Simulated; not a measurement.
4 guesses for Hf₃AlN and where they end

Method: DFT PBE, scalar-relativistic, plane waves, PAW. All cells share a 420 eV cutoff and Γ-centred k meshes spaced at most about 0.3 Å⁻¹ (about 0.25 or finer for metals, 2π included). No spin polarisation in the final relaxations.

Each guess was relaxed in cell and atoms at zero pressure, within the symmetry of its start. All energies are static (0 K, no zero-point motion). Coordination counts Al or Hf atoms around N (for each partner element, those within 1.25 times its shortest distance or 1.15 times the sum of covalent radii, where it is the nearest in units of that sum or under 1.3; a plus sign parts groups by distance over the sum of covalent radii).

```tsv
guess	made from	start group	V start (Å³/atom)	end group	V end (Å³/atom)	coordination at the end	gap on mesh (eV)	E over the lowest end (meV/atom)
1	random cell	P4/mmm	20.9	P4/mmm	19.2	N 4	0	685
2	a Materials Project cell	Cmcm	16.5	Cmcm	16.8	N 6	0	0
3	random cell	P3m1	19.6	?	?	?	?	?
4	random cell	P6/mmm	19.0	P6/mmm	18.9	N 2+6	0	1255
```

Guess 3 as it starts:

```xyz
5
Lattice="4.5434 0.0000 0.0000 -2.2717 3.9347 0.0000 0.0000 0.0000 5.4915" Properties=species:S:1:pos:R:3 pbc="T T T"
Hf    3.4338    0.6406    0.0729
Hf    2.2717    2.6534    0.0729
Hf    1.1096    0.6406    0.0729
Al    0.0000    2.6231    3.5044
N     2.2717    1.3116    4.4186
```

Task: Fill in the missing row: what does this guess relax into, and where does it rank?

Result: It ends in space group P-6m2 (No. 187), with a = 5.912 Å, c = 2.940 Å, 17.8 Å³/atom and no gap; its coordination is N 6. It lies 0.60 eV/atom over the lowest end, above guess 2 and below guess 1. Counting Al or Hf atoms around N, this end and the lowest (guess 2) both have N 6.

Space group P-6m2 (No. 187). a = 5.912 Å, b = 5.912 Å, c = 2.940 Å, α = 90.00°, β = 90.00°, γ = 120.00°
```tsv
atom	site	symmetry	x	y	z
Hf	3j	mm2	0.4997	0.5003	0.0000
Al	1b	-6m2	0.0000	0.0000	0.5000
N	1d	-6m2	0.3333	0.6667	0.5000
```

The zero of energy is the elements' standard structures at the same level (N₂ as a molecule); no fitted shifts are applied.

Task: Is the lowest end bound against the elements?

Result: Yes: its formation energy is −0.93 eV/atom. Whether it is stable depends on the other phases of the system, which aren't compared here.

Spin–orbit coupling, which can matter for Hf, is left out. Cells relaxed within their symmetry can be saddle points. Some candidate types were left out of the draw beforehand, so a known form may be missing.

Time and hardware: 4 of the runs behind this (PBE cell relaxation; inputs of 5 to 10 atoms) took 1.9 to 19 min of wall time each, on one thread of Arm Neoverse V2. Launch command: `dft run input.yaml --threads 1 --pin off --max-ram 2560MiB --backend cpu --events-out ev --progress --plain --runs-dir out`. The hosts were shared, so the times are rough. The program was a development build.
